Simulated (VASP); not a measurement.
# LiS: equation of state with PBE

Crystal: LiS.

```
S Li
1.0
    -1.49625    1.49625    3.74199
     1.49625   -1.49625    3.74199
     1.49625    1.49625   -3.74199
S Li
1 1
Direct
  0.75000 0.25000 0.50000
  0.50000 0.50000 0.00000
```

The cell comes from a database or a generator and needn't be the stable form of this composition.

| Item | Value |
| --- | --- |
| Program | VASP 6.6.1 |
| Task | equation of state |
| Functional | PBE |
| Potentials or basis | VASP PAW PBE potentials, release 64 (S, Li_sv) |
| Cutoff | 520 eV |
| k mesh | 12 × 12 × 12 |
| Occupations | fermi-dirac, width 0.05 eV |
| Spin | no spin polarisation |

```
Equilibrium volume                        : 16.70 Å³/atom
Bulk modulus at fixed shape and positions : 43 GPa
Pressure derivative of the bulk modulus   : 4.1
```

Energy against volume, from the lowest point:
```tsv
volume (Å³/atom)	energy (meV/atom)
15.750	7.95
16.085	3.21
16.420	0.63
16.755	0.00
17.090	1.13
17.425	3.85
17.760	8.01
```

All runs of the series together: 5 min on 1 thread of AMD EPYC 9R45 96-Core Processor (Zen 5) (shared host).

Caveat: the cutoff is under 1.25 times the usual one of these potentials, so pressure, stress and relaxed cells hold a basis-set (Pulay) error; the cell was scaled at fixed shape and fractional positions, which overstates the stiffness of a crystal with free parameters, most of all of layers and chains.
